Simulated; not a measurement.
BaF2 with a Ba vacancy: Gradients around a point defect

Defect: a Ba vacancy, cell charge -2, 23 atoms; a supercell of BaF2 (fluorite type, Fm-3m) built from a computed structure from the Materials Project (it need not be an observed phase), with all atoms left at the host's positions.

Space group Fm-3m (No. 225); a = 12.4515 Å.

```csv
site,Wyckoff,site symmetry,x,y,z
Ba1,24d,m.mm,0.2500,0.2500,0.0000
Ba7,4b,m-3m,0.5000,0.5000,0.5000
F8,32f,.3m,0.1250,0.1250,0.1250
F11,32f,.3m,0.6250,0.3750,0.3750
```

One atom of each set is listed; the run and its k-mesh use a cell of 23 atoms with edges of 8.80, 8.80, 8.80 Å.

The vacancy sits at fractional position (0.0000, 0.0000, 0.0000).

Level of theory: DFT, PBE, plane waves and PAW, scalar-relativistic, 420 eV cutoff, Γ-centred 3×3×3 k-points, Fermi–Dirac smearing 0.01 eV, cell charge -2.

Conventions: |V_zz| ≥ |V_yy| ≥ |V_xx|, η = (V_xx − V_yy)/V_zz, C_Q = eQV_zz/h.

Moments used: Q(137Ba) = 236.0 mb. A dash for C_Q marks nuclei without such a moment.

Problem. List the sites by distance from the defect with their parameters.

Solution. The run is not spin-polarised.

| site | atoms alike | distance (Å) | V_zz (10²¹ V/m²) | η | C_Q (MHz) |
| --- | --- | --- | --- | --- | --- |
| F8 | 8 | 2.70 | -1.30 | 0.00 | – |
| Ba1 | 6 | 4.40 | -5.31 | 0.70 | -30.3 |
| F11 | 8 | 5.16 | 0.31 | 0.00 | – |
| Ba7 | 1 | 6.23 | 0.00 | – | 0 |

In the pure host every site is cubic and has no gradient, so all of these come from the defect and its images.

The defect repeats with the cell of 23 atoms, so it feels its images. Ba1, F11 and Ba7 lie about as near to a second image as to the first, so V_zz and η there (zeros too) aren't those beside a lone defect. A uniform background compensates the cell's charge. Without spin–orbit coupling (the program notes it for Ba) the gradients can shift by some per cent, and by up to a factor of two, as the program warns. The neighbours have not yet relaxed around the defect (largest force 0.95 eV/Å), and relaxing can change the values around it severalfold.

Run time: the run behind this (23 atoms in its input) took 45 s on one thread of Arm Neoverse N1. Launch command: `dft run input.yaml --threads 1 --pin off --max-ram 2560MiB --backend cpu --events-out ev --progress --plain --runs-dir out`. The machine was shared, so the time is rough. The program was a development build.
